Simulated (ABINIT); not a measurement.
AlP:

```
CELL_PARAMETERS angstrom
0.00000 2.72550 2.72550
2.72550 0.00000 2.72550
2.72550 2.72550 0.00000
ATOMIC_POSITIONS crystal
P 0.75000 0.75000 0.75000
Al 0.00000 0.00000 0.00000
```

Base run:

```yaml
Program: ABINIT 10.8.3 (patched build)
Functional: LDA-PZ
Potentials_or_basis: PseudoDojo NC SR LDA v0.4.1 standard
Cutoff: 490 eV
k_mesh: 6 × 6 × 6
Occupations: fermi-dirac, width 0.05 eV
Spin: no spin polarisation
```

Its results: band gap on the k mesh 1.44 eV, indirect (least direct gap 3.13 eV); pressure -1.1 GPa.

Q: The run is repeated on the same cell with these changes: functional from LDA-PZ to PBE; potentials or basis from PseudoDojo NC SR LDA v0.4.1 standard to PseudoDojo NC SR PBE v0.4.1 standard; cutoff from 490 eV to 435 eV. What comes out?

A: Band gap on the k mesh 1.56 eV, indirect (least direct gap 3.32 eV); pressure 2.6 GPa.

A k mesh can miss the band edges.

Wall-clock times with 2 atoms in the input: PBE single point, 4.8 s; LDA-PZ single point, 4.8 s. They ran on one thread of Arm Neoverse V1. Launch command: `abinit run.abi > log 2>&1`. Each time covers all that its run computed. The hosts were shared, so the times are rough.
